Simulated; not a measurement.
# MnIr (P4/mmm): further runs

The runs below take MnIr through single point, with PBE.

Everything below comes from runs of the program. Logs are shortened: lines on timing, memory, paths and dates and some standing lists are left out, and cuts for length are marked.

## (1) The structure

Symmetry: P4/mmm, No. 123, tetragonal system. The conventional cell has a = 2.726 Å, b = 2.726 Å, c = 3.643 Å, α = 90.00°, β = 90.00°, γ = 90.00°. Around Ir (site symmetry 4/mmm) lie 8 Mn at 2.65 Å and 4 Ir at 2.73 Å. Mn (site symmetry 4/mmm) has 8 Ir at 2.65 Å and 4 Mn at 2.73 Å as nearest neighbours.

## (2) Single point, PBE, collinear spin, ferromagnetic start

The input, input.yaml:

```yaml
crystal:
  lattice:
    - [2.7258966415, 0.0, 0.0]
    - [0.0, 2.7258966415, 0.0]
    - [0.0, 0.0, 3.643]
  atoms:
    - { symbol: Ir, position: [0.0, 0.0, 0.0], spin: 0.6 }
    - { symbol: Mn, position: [0.5, 0.5, 0.5], spin: 4.0 }
hamiltonian:
  xc: pbe
  pseudopotentials: { kind: paw }
magnetization:
  spin_polarized: true
kpoints:
  mp_grid: { grid: [10, 10, 7] }
scf:
  occupations: { method: fermi_dirac, width: 0.05 }
output:
  forces: true
  stress: true
  eigenvalues: true
```

Potentials or basis: built-in PAW.

On the command line:

```console
> dft run input.yaml --threads 2 --pin off --max-ram 5632MiB --backend cpu --events-out ev --progress --plain --runs-dir out
```

Output:

```text
Warning: RAYON_NUM_THREADS=2 ignored (pool sized by the plan → 2); use --threads N
Engine: dft, aarch64-unknown-linux-gnu
Pseudopotentials: kind: paw
Pseudopotential: Ir, paw, valence charge 17, recommended cutoff 420 eV (normal), Ir.paw
Pseudopotential: Mn, paw, valence charge 15, recommended cutoff 420 eV (normal), Mn.paw
Functional definition: PBE
  parameter kappa = 0.804
  parameter beta = 0.06672455060314922
  exchange = pbe_x(kappa = kappa, mu = beta*pi^2/3)
  correlation = pbe_c(beta = beta)
Crystal: 2 atoms, lattice volume = 27.069 Å³
Basis set: ecut = 420 eV, 537 PW (Γ), exchange–correlation on 40×40×50 points (8 copies of the dense FFT grid, shifted against one another)
Bands: 23, of which v1, the nominal top of the filled ones, is band 16 counted from 1 (15 counted from 0)
Symmetry: 16 space group operations
Space group: P4/mmm (ITA 123), of the structure as read, at distance tolerance 3.0e-5 Å
Magnetic group: BNS 123.339 (UNI 999), of the structure as read, at distance tolerance 3.0e-5 Å
k-points: 84 of 700
Non-local potential: Ir, projectors of the file, l = 0: 3, l = 1: 2, l = 2: 2, l = 3: 1
Non-local potential: Mn, projectors of the file, l = 0: 3, l = 1: 2, l = 2: 3, l = 3: 1
PAW form: soft (Blöchl's): semilocal exchange-correlation on the pseudo side does not see the compensation charge
PAW one-centre angular grid: Ir, 590 points (default); XC on 64 Gauss nodes
PAW one-centre angular grid: Mn, 590 points (default); XC on 64 Gauss nodes
Initial density: superposition of atomic densities (chi_scale 0.1, normalization cell)
Starting moments: Σ|m| = 4.6 μB on 2 of 2 sites
Initial wavefunctions: pseudopotential atomic-orbital guess
Functional: x = pbe(κ = 0.804, μ = 0.2195149727645171), c = pbe(β = 0.06672455060314922)
SCF iter   1: F=—  HF=-15835.662285 eV  |F-HF|=—  |Δ(HF+E_count)|=         —  Δρ=1.91e-1 (↑1.91e-1 ↓1.13e-1)  dr2=1.97e0  dr2_m=5.51e0  M=1.570 μB ∫|m|=1.895 μB  β_m=0.30  ethr=3.10e-3  ⟨swp⟩=4.5  Hψ=14304  notcnv=0
Mixer restart at iter 1: flushing history
preconditioner: auto → none  [metal: Δε(μ)=0.008 eV  Ē_g=9.270 eV  σ=0.050 eV  W_gap=0.04  n_scr=6 (ndim 8)  ℏωp=28.5 eV  f_vac=0.000  D(μ)=1.78/eV (n_scr^D=20)  sad-step TF]
SCF iter   2: F=—  HF=-15834.209301 eV  |F-HF|=—  |Δ(HF+E_count)|=    1.45e0  Δρ=8.91e-2 (↑8.91e-2 ↓7.24e-2)  dr2=4.01e-1  dr2_m=1.54e0  M=1.868 μB ∫|m|=2.252 μB  β_m=0.45  ethr=3.10e-3  ⟨swp⟩=2.3  Hψ=6718  notcnv=0  defer=159
SCF iter   3: F=—  HF=-15834.450174 eV  |F-HF|=—  |Δ(HF+E_count)|=   2.41e-1  Δρ=7.15e-2 (↑7.15e-2 ↓3.07e-2)  dr2=7.73e-1  dr2_m=5.98e-1  M=1.662 μB ∫|m|=2.020 μB  β_m=0.38  ethr=1.25e-3  ⟨swp⟩=2.9  Hψ=7374  notcnv=0  defer=159
SCF iter   4: F=—  HF=-15834.306689 eV  |F-HF|=—  |Δ(HF+E_count)|=   1.43e-1  Δρ=1.77e-2 (↑1.14e-2 ↓1.77e-2)  dr2=9.57e-3  dr2_m=5.04e-2  M=1.771 μB ∫|m|=2.188 μB  β_m=0.52  ethr=1.25e-3  ⟨swp⟩=2.1  Hψ=6213  notcnv=0  defer=160
SCF iter   5: F=—  HF=-15834.401931 eV  |F-HF|=—  |Δ(HF+E_count)|=   9.52e-2  Δρ=3.51e-3 (↑3.48e-3 ↓3.51e-3)  dr2=1.13e-3  dr2_m=2.46e-3  M=1.614 μB ∫|m|=2.022 μB  β_m=0.68  ethr=2.99e-5  ⟨swp⟩=2.4  Hψ=7375  notcnv=0  defer=159
SCF iter   6: F=—  HF=-15834.401714 eV  |F-HF|=—  |Δ(HF+E_count)|=   2.16e-4  Δρ=3.80e-3 (↑1.48e-3 ↓3.80e-3)  dr2=1.74e-3  dr2_m=1.66e-3  M=1.614 μB ∫|m|=2.012 μB  β_m=0.81  ethr=3.53e-6  ⟨swp⟩=2.0  Hψ=7613  notcnv=0  defer=159
SCF iter   7: F=—  HF=-15834.401852 eV  |F-HF|=—  |Δ(HF+E_count)|=   1.37e-4  Δρ=2.10e-3 (↑2.10e-3 ↓1.14e-3)  dr2=2.55e-3  dr2_m=6.92e-5  M=1.581 μB ∫|m|=1.962 μB  β_m=0.75  ethr=3.53e-6  ⟨swp⟩=2.0  Hψ=6823  notcnv=0  defer=161
SCF iter   8: F=—  HF=-15834.401968 eV  |F-HF|=—  |Δ(HF+E_count)|=   1.16e-4  Δρ=9.18e-4 (↑9.18e-4 ↓1.93e-4)  dr2=1.35e-4  dr2_m=7.39e-5  M=1.591 μB ∫|m|=1.975 μB  β_m=0.88  ethr=3.53e-6  ⟨swp⟩=2.1  Hψ=5427  notcnv=0  defer=161
SCF iter   9: F=—  HF=-15834.401965 eV  |F-HF|=—  |Δ(HF+E_count)|=   2.70e-6  Δρ=3.89e-4 (↑3.89e-4 ↓1.13e-4)  dr2=1.87e-5  dr2_m=1.50e-5  M=1.591 μB ∫|m|=1.975 μB  β_m=0.80  ethr=4.21e-7  ⟨swp⟩=1.4  Hψ=4000  notcnv=0  defer=161
SCF iter  10: F=—  HF=-15834.401960 eV  |F-HF|=—  |Δ(HF+E_count)|=   5.27e-6  Δρ=6.47e-5 (↑6.47e-5 ↓4.46e-5)  dr2=1.10e-7  dr2_m=7.23e-7  M=1.591 μB ∫|m|=1.975 μB  β_m=0.90  ethr=5.84e-8  ⟨swp⟩=2.3  Hψ=5048  notcnv=0  defer=161
SCF iter  11: F=—  HF=-15834.401960 eV  |F-HF|=—  |Δ(HF+E_count)|=   5.99e-9  Δρ=8.66e-6 (↑8.66e-6 ↓4.28e-6)  dr2=4.08e-8  dr2_m=1.61e-9  M=1.591 μB ∫|m|=1.975 μB  β_m=0.89  ethr=3.44e-10  ⟨swp⟩=2.1  Hψ=5949  notcnv=0  defer=161
SCF iter  12: F=-15834.401960 eV  HF=-15834.401960 eV  |F-HF|=3.77e-9  |Δ(HF+E_count)|=   2.31e-9  Δρ=2.36e-6 (↑2.36e-6 ↓1.95e-6)  dr2=4.19e-9  dr2_m=5.81e-11  M=1.591 μB ∫|m|=1.975 μB  ethr=1.27e-10  ⟨swp⟩=5.0  Hψ=13076  notcnv=0
SCF 1 converged in 12 iterations: F = -15834.401960 eV  dr2 = 4.19e-9
SCF converged after 12 iterations
Magnetization: 1.5909 μB (16.7955 up, 15.2045 down)
Absolute magnetization: 1.9789 μB (∫|ρ↑−ρ↓|, with the PAW one-centre terms)
Spin contamination: 0.1294 ħ² per cell (⟨S²⟩ above its minimum at these occupations)
Per-site moments (μB) at R_I (Å): [(-0.1348410922451821, 1.0939511276915523), (1.7292277549937318, 1.0939511276915523)]
Free energy (F): -15834.401960 eV
Harris-Foulkes:  -15834.401960 eV  (|F-HF|=3.77e-9)
Internal energy: -15834.385545 eV  (E = F + TS)
E sigma→0 (E₀):  -15834.393753 eV
Entropy (-TS):   -0.016415 eV (-8.207 meV/atom)
Fermi energy:    21.156007 eV
--- Per-component energies (eV) ---
  E_band       = -298.629571
  E_kinetic    = 925.312978
  E_local      = -2821.581571  (includes V_loc(G=0)·N_el)
  E_nonlocal   = 312.254464
  E_hartree    = 1129.263991
  E_xc         = -381.651564
  E_vxc        = -445.631483  (∫ρ·V_xc dr)
  E_paw        = -10521.504400  (= ΣΔE_a)
  E_vpaw       = -527.514980  (= ΣTr[D̂ρ^β])
  E_aug_tail   = 0.000037  (compensation charges beyond the density's cutoff)
  E_ewald      = -4476.479480
  E_smearing   = -0.016415  (= −TS)
  E_closure    = -0.000000  (closes the sum)
  Σ components = -15834.401960   (vs F -15834.401960, Δ=0.00e0)
--- Forces (eV/Å), atoms counted from 1 ---
  atom   1  Ir     0.00000000     0.00000000     0.00000000
  atom   2  Mn     0.00000000    -0.00000000     0.00000000
  max |Σ_I F_I| component: 4.46e-29 eV/Å
--- Stress (GPa, compression-positive) ---
      -12.731779       0.000000       0.000000
        0.000000     -12.731779       0.000000
        0.000000       0.000000      -5.355678
  P = ⅓ Tr σ = -10.2731 GPa (-102.731 kbar)
--- Band table (eV; the first three rows and the last of 168) ---
  k-point 0 ↑: bands = ["-71.1571", "-59.0681", "-28.2163", "-27.8949", "-27.8949", "-27.6721", "-27.6022", "-27.6022", "11.7148", "15.0792", "15.3682", "18.6190", "18.6190", "19.3616", "20.1242", "20.5693", "21.9902", "22.3806", "22.3806", "24.2402", "32.9673", "33.0365", "33.0365"]
  k-point 1 ↑: bands = ["-71.1571", "-59.0682", "-28.1926", "-27.8849", "-27.8849", "-27.7005", "-27.6123", "-27.6123", "11.9853", "15.2168", "15.4603", "18.7361", "18.7361", "19.2026", "20.1864", "20.4207", "21.9128", "22.0606", "22.0606", "23.1619", "33.6564", "33.6564", "34.2443"]
  k-point 2 ↑: bands = ["-71.1569", "-59.0683", "-28.1259", "-27.8593", "-27.8593", "-27.7781", "-27.6383", "-27.6383", "12.7124", "15.5507", "15.6973", "18.8190", "19.0855", "19.0855", "20.0364", "20.3510", "21.1532", "21.3037", "21.3037", "21.7143", "35.2691", "35.2691", "36.4172"]
  k-point 83 ↓: bands = ["-71.1782", "-57.1246", "-28.2718", "-28.2718", "-27.9944", "-26.0076", "-26.0076", "-25.8683", "15.3864", "16.7066", "16.7066", "18.7051", "19.7085", "19.7085", "20.7818", "22.2898", "22.9741", "23.0635", "28.8989", "28.8989", "30.4727", "30.8061", "31.3754"]
```

Run time: 4.3 s. Hardware: 2 threads of Arm Neoverse V2, shared host; peak memory 0.38 GiB.

What came out:

```yaml
Free_energy: -15834.4020 eV
Pressure: -10.3 GPa
Band_gap_on_the_k_mesh: none (metal or under the smearing width)
Net_moment: 1.59 μB per cell
Absolute_moment: 1.98 μB per cell
Site_moments: Ir -0.13; Mn +1.73 μB
```

Caveat: the starting moments weren't kept.

## (3) Single point, PBE, collinear spin, antiferromagnetic start

Changes to input.yaml since step 2:

```diff
@@ -7,3 +7,3 @@
     - { symbol: Ir, position: [0.0, 0.0, 0.0], spin: 0.6 }
-    - { symbol: Mn, position: [0.5, 0.5, 0.5], spin: 4.0 }
+    - { symbol: Mn, position: [0.5, 0.5, 0.5], spin: -4.0 }
 hamiltonian:
```

Potentials or basis: built-in PAW.

On the command line:

```console
> dft run input.yaml --threads 2 --pin off --max-ram 5632MiB --backend cpu --events-out ev --progress --plain --runs-dir out
```

Output:

```text
Warning: RAYON_NUM_THREADS=2 ignored (pool sized by the plan → 2); use --threads N
Engine: dft, aarch64-unknown-linux-gnu
Pseudopotentials: kind: paw
Pseudopotential: Ir, paw, valence charge 17, recommended cutoff 420 eV (normal), Ir.paw
Pseudopotential: Mn, paw, valence charge 15, recommended cutoff 420 eV (normal), Mn.paw
Functional definition: PBE
  parameter kappa = 0.804
  parameter beta = 0.06672455060314922
  exchange = pbe_x(kappa = kappa, mu = beta*pi^2/3)
  correlation = pbe_c(beta = beta)
Crystal: 2 atoms, lattice volume = 27.069 Å³
Basis set: ecut = 420 eV, 537 PW (Γ), exchange–correlation on 40×40×50 points (8 copies of the dense FFT grid, shifted against one another)
Bands: 23, of which v1, the nominal top of the filled ones, is band 16 counted from 1 (15 counted from 0)
Symmetry: 16 space group operations
Space group: P4/mmm (ITA 123), of the structure as read, at distance tolerance 3.0e-5 Å
Magnetic group: BNS 123.339 (UNI 999), of the structure as read, at distance tolerance 3.0e-5 Å
k-points: 84 of 700
Non-local potential: Ir, projectors of the file, l = 0: 3, l = 1: 2, l = 2: 2, l = 3: 1
Non-local potential: Mn, projectors of the file, l = 0: 3, l = 1: 2, l = 2: 3, l = 3: 1
PAW form: soft (Blöchl's): semilocal exchange-correlation on the pseudo side does not see the compensation charge
PAW one-centre angular grid: Ir, 590 points (default); XC on 64 Gauss nodes
PAW one-centre angular grid: Mn, 590 points (default); XC on 64 Gauss nodes
Initial density: superposition of atomic densities (chi_scale 0.1, normalization cell)
Starting moments: Σ|m| = 4.6 μB on 2 of 2 sites
Initial wavefunctions: pseudopotential atomic-orbital guess
Functional: x = pbe(κ = 0.804, μ = 0.2195149727645171), c = pbe(β = 0.06672455060314922)
SCF iter   1: F=—  HF=-15835.678568 eV  |F-HF|=—  |Δ(HF+E_count)|=         —  Δρ=1.84e-1 (↑1.13e-1 ↓1.84e-1)  dr2=1.96e0  dr2_m=5.23e0  M=-1.499 μB ∫|m|=1.999 μB  β_m=0.30  ethr=3.10e-3  ⟨swp⟩=4.5  Hψ=14395  notcnv=0
Mixer restart at iter 1: flushing history
preconditioner: auto → none  [metal: Δε(μ)=0.007 eV  Ē_g=9.269 eV  σ=0.050 eV  W_gap=0.03  n_scr=6 (ndim 8)  ℏωp=28.5 eV  f_vac=0.000  D(μ)=1.79/eV (n_scr^D=20)  sad-step TF]
SCF iter   2: F=—  HF=-15834.218577 eV  |F-HF|=—  |Δ(HF+E_count)|=         —  Δρ=8.28e-2 (↑7.44e-2 ↓8.28e-2)  dr2=4.06e-1  dr2_m=1.44e0  M=-1.797 μB ∫|m|=2.330 μB  β_m=0.30  ethr=3.10e-3  ⟨swp⟩=2.3  Hψ=6653  notcnv=0  defer=159
Mixer restart at iter 2: flushing history
SCF iter   3: F=—  HF=-15833.972704 eV  |F-HF|=—  |Δ(HF+E_count)|=   2.46e-1  Δρ=1.96e-2 (↑1.96e-2 ↓1.46e-2)  dr2=6.28e-2  dr2_m=4.20e-2  M=-2.483 μB ∫|m|=2.943 μB  β_m=0.32  ethr=1.27e-3  ⟨swp⟩=2.1  Hψ=6055  notcnv=0  defer=159
SCF iter   4: F=—  HF=-15834.377385 eV  |F-HF|=—  |Δ(HF+E_count)|=         —  Δρ=9.13e-2 (↑6.37e-2 ↓9.13e-2)  dr2=2.33e-1  dr2_m=1.47e0  M=-1.518 μB ∫|m|=1.939 μB  β_m=1.00  ethr=1.96e-4  ⟨swp⟩=2.7  Hψ=7409  notcnv=0  defer=167
Mixer restart at iter 4: flushing history
SCF iter   5: F=—  HF=-15835.295146 eV  |F-HF|=—  |Δ(HF+E_count)|=   9.18e-1  Δρ=1.60e-1 (↑2.52e-2 ↓1.60e-1)  dr2=5.09e0  dr2_m=1.90e0  M=-2.611 μB ∫|m|=2.986 μB  β_m=0.32  ethr=1.56e-4  ⟨swp⟩=3.9  Hψ=9956  notcnv=0  defer=163
SCF iter   6: F=—  HF=-15834.684483 eV  |F-HF|=—  |Δ(HF+E_count)|=   6.11e-1  Δρ=7.25e-2 (↑1.48e-2 ↓7.25e-2)  dr2=1.84e0  dr2_m=2.80e-1  M=-1.506 μB ∫|m|=1.835 μB  β_m=0.26  ethr=1.56e-4  ⟨swp⟩=4.0  Hψ=10622  notcnv=0  defer=165
SCF iter   7: F=—  HF=-15834.382991 eV  |F-HF|=—  |Δ(HF+E_count)|=   3.01e-1  Δρ=1.00e-2 (↑1.00e-2 ↓6.41e-3)  dr2=1.21e-2  dr2_m=1.46e-2  M=-1.673 μB ∫|m|=2.086 μB  β_m=0.26  ethr=1.56e-4  ⟨swp⟩=3.1  Hψ=9609  notcnv=0  defer=162
SCF iter   8: F=—  HF=-15834.390167 eV  |F-HF|=—  |Δ(HF+E_count)|=         —  Δρ=8.81e-3 (↑8.81e-3 ↓7.46e-3)  dr2=4.12e-3  dr2_m=1.54e-2  M=-1.651 μB ∫|m|=2.059 μB  β_m=0.26  ethr=3.78e-5  ⟨swp⟩=2.0  Hψ=5640  notcnv=0  defer=159
Mixer restart at iter 8: flushing history
SCF iter   9: F=—  HF=-15834.394644 eV  |F-HF|=—  |Δ(HF+E_count)|=   4.48e-3  Δρ=7.65e-3 (↑7.65e-3 ↓6.29e-3)  dr2=2.20e-3  dr2_m=1.16e-2  M=-1.639 μB ∫|m|=2.044 μB  β_m=0.51  ethr=1.29e-5  ⟨swp⟩=1.0  Hψ=3864  notcnv=0  defer=159
SCF iter  10: F=—  HF=-15834.403498 eV  |F-HF|=—  |Δ(HF+E_count)|=   8.85e-3  Δρ=5.75e-3 (↑1.59e-3 ↓5.75e-3)  dr2=1.19e-2  dr2_m=2.37e-3  M=-1.595 μB ∫|m|=1.980 μB  β_m=0.48  ethr=6.87e-6  ⟨swp⟩=2.1  Hψ=6591  notcnv=0  defer=160
SCF iter  11: F=—  HF=-15834.401925 eV  |F-HF|=—  |Δ(HF+E_count)|=   1.57e-3  Δρ=1.28e-3 (↑5.95e-4 ↓1.28e-3)  dr2=4.48e-4  dr2_m=7.28e-5  M=-1.593 μB ∫|m|=1.979 μB  β_m=0.44  ethr=6.87e-6  ⟨swp⟩=2.1  Hψ=7475  notcnv=0  defer=160
SCF iter  12: F=—  HF=-15834.401897 eV  |F-HF|=—  |Δ(HF+E_count)|=   2.82e-5  Δρ=5.34e-4 (↑2.40e-4 ↓5.34e-4)  dr2=6.84e-5  dr2_m=2.55e-5  M=-1.591 μB ∫|m|=1.976 μB  β_m=0.53  ethr=1.40e-6  ⟨swp⟩=2.2  Hψ=6414  notcnv=0  defer=157
SCF iter  13: F=—  HF=-15834.401953 eV  |F-HF|=—  |Δ(HF+E_count)|=   5.61e-5  Δρ=3.05e-4 (↑1.51e-4 ↓3.05e-4)  dr2=9.23e-6  dr2_m=1.20e-5  M=-1.591 μB ∫|m|=1.976 μB  β_m=0.77  ethr=2.14e-7  ⟨swp⟩=1.6  Hψ=4084  notcnv=0  defer=157
SCF iter  14: F=—  HF=-15834.401960 eV  |F-HF|=—  |Δ(HF+E_count)|=   6.33e-6  Δρ=2.82e-5 (↑2.11e-5 ↓2.82e-5)  dr2=5.72e-7  dr2_m=1.07e-8  M=-1.591 μB ∫|m|=1.975 μB  β_m=0.72  ethr=2.89e-8  ⟨swp⟩=1.6  Hψ=4501  notcnv=0  defer=157
SCF iter  15: F=—  HF=-15834.401960 eV  |F-HF|=—  |Δ(HF+E_count)|=   3.88e-7  Δρ=7.98e-6 (↑7.98e-6 ↓4.22e-6)  dr2=2.99e-8  dr2_m=3.52e-9  M=-1.591 μB ∫|m|=1.975 μB  β_m=0.78  ethr=1.79e-9  ⟨swp⟩=2.2  Hψ=4806  notcnv=0  defer=157
SCF iter  16: F=-15834.401960 eV  HF=-15834.401960 eV  |F-HF|=9.17e-9  |Δ(HF+E_count)|=   3.09e-8  Δρ=3.85e-6 (↑1.93e-6 ↓3.85e-6)  dr2=1.00e-8  dr2_m=4.64e-10  M=-1.591 μB ∫|m|=1.975 μB  ethr=9.35e-11  ⟨swp⟩=5.0  Hψ=13050  notcnv=0
SCF 1 converged in 16 iterations: F = -15834.401960 eV  dr2 = 1.00e-8
SCF converged after 16 iterations
Magnetization: -1.5909 μB (15.2045 up, 16.7955 down)
Absolute magnetization: 1.9790 μB (∫|ρ↑−ρ↓|, with the PAW one-centre terms)
Spin contamination: 0.1294 ħ² per cell (⟨S²⟩ above its minimum at these occupations)
Per-site moments (μB) at R_I (Å): [(0.13484557978352776, 1.0939511276915523), (-1.7292650327188828, 1.0939511276915523)]
Free energy (F): -15834.401960 eV
Harris-Foulkes:  -15834.401960 eV  (|F-HF|=9.17e-9)
Internal energy: -15834.385545 eV  (E = F + TS)
E sigma→0 (E₀):  -15834.393753 eV
Entropy (-TS):   -0.016415 eV (-8.208 meV/atom)
Fermi energy:    21.156002 eV
--- Per-component energies (eV) ---
  E_band       = -298.629905
  E_kinetic    = 925.313504
  E_local      = -2821.581921  (includes V_loc(G=0)·N_el)
  E_nonlocal   = 312.254442
  E_hartree    = 1129.264029
  E_xc         = -381.651681
  E_vxc        = -445.631627  (∫ρ·V_xc dr)
  E_paw        = -10521.504475  (= ΣΔE_a)
  E_vpaw       = -527.515030  (= ΣTr[D̂ρ^β])
  E_aug_tail   = 0.000037  (compensation charges beyond the density's cutoff)
  E_ewald      = -4476.479480
  E_smearing   = -0.016415  (= −TS)
  E_closure    = 0.000000  (closes the sum)
  Σ components = -15834.401960   (vs F -15834.401960, Δ=0.00e0)
--- Forces (eV/Å), atoms counted from 1 ---
  atom   1  Ir     0.00000000     0.00000000     0.00000000
  atom   2  Mn     0.00000000    -0.00000000     0.00000000
  max |Σ_I F_I| component: 6.31e-30 eV/Å
--- Stress (GPa, compression-positive) ---
      -12.731386       0.000000       0.000000
        0.000000     -12.731386       0.000000
        0.000000       0.000000      -5.355379
  P = ⅓ Tr σ = -10.2727 GPa (-102.727 kbar)
--- Band table (eV; the first three rows and the last of 168) ---
  k-point 0 ↑: bands = ["-71.2200", "-57.1572", "-28.0939", "-27.9219", "-27.9219", "-25.8577", "-25.8529", "-25.8529", "11.8059", "15.4273", "15.4415", "19.0311", "19.0311", "20.3632", "20.9618", "22.2601", "23.1715", "23.2527", "23.2527", "24.4032", "33.2402", "33.2402", "33.5108"]
  k-point 1 ↑: bands = ["-71.2199", "-57.1573", "-28.0904", "-27.9205", "-27.9205", "-25.8663", "-25.8545", "-25.8545", "12.0717", "15.5196", "15.5570", "19.1276", "19.1276", "20.2064", "21.0197", "22.0785", "22.9382", "22.9382", "23.0959", "23.3989", "33.8732", "33.8732", "34.7507"]
  k-point 2 ↑: bands = ["-71.2198", "-57.1574", "-28.0825", "-27.9173", "-27.9173", "-25.8856", "-25.8581", "-25.8581", "12.7778", "15.7127", "15.8803", "19.3958", "19.3958", "19.8416", "21.0683", "21.1674", "22.0675", "22.2368", "22.2368", "22.9089", "35.5002", "35.5002", "36.8546"]
  k-point 83 ↓: bands = ["-71.1154", "-59.0376", "-28.1903", "-28.1903", "-27.9265", "-27.8759", "-27.8013", "-27.8013", "15.4261", "16.7499", "16.7499", "17.5078", "18.7237", "18.7237", "20.0994", "20.5936", "21.5946", "23.1037", "28.5276", "28.5276", "29.9911", "30.2233", "30.9317"]
```

Run time: 5.6 s. Hardware: 2 threads of Arm Neoverse V2, shared host; peak memory 0.38 GiB.

Results:

```
Free energy            : -15834.4020 eV
Pressure               : -10.3 GPa
Band gap on the k mesh : none (metal or under the smearing width)
Net moment             : -1.59 μB per cell
Absolute moment        : 1.98 μB per cell
Site moments           : Ir +0.13; Mn -1.73 μB
```

Levels at points of the mesh, in eV from the Fermi level:
Spin up:
```csv
k point,band 11,band 12,band 13,band 14,band 15,band 16,band 17,band 18,band 19,band 20
"(0.00, 0.00, 0.00)",-5.71,-2.12,-2.12,-0.79,-0.19,1.10,2.02,2.10,2.10,3.25
"(0.00, -0.50, 0.00)",-3.97,-3.37,-1.97,-1.30,-0.97,-0.74,0.52,0.65,2.93,3.32
"(-0.50, -0.50, 0.00)",-4.97,-4.89,1.81,1.89,1.90,2.03,2.03,2.14,2.25,2.25
```
Spin down:
| k point | band 15 | band 16 | band 17 | band 18 | band 19 | band 20 |
| --- | --- | --- | --- | --- | --- | --- |
| (0.00, 0.00, 0.00) | -1.03 | -0.59 | 0.83 | 1.22 | 1.22 | 3.08 |
| (0.00, -0.50, 0.00) | -1.85 | -1.45 | -0.78 | -0.57 | 1.48 | 3.31 |
| (-0.50, -0.50, 0.00) | 0.86 | 1.26 | 1.26 | 1.90 | 1.90 | 1.94 |
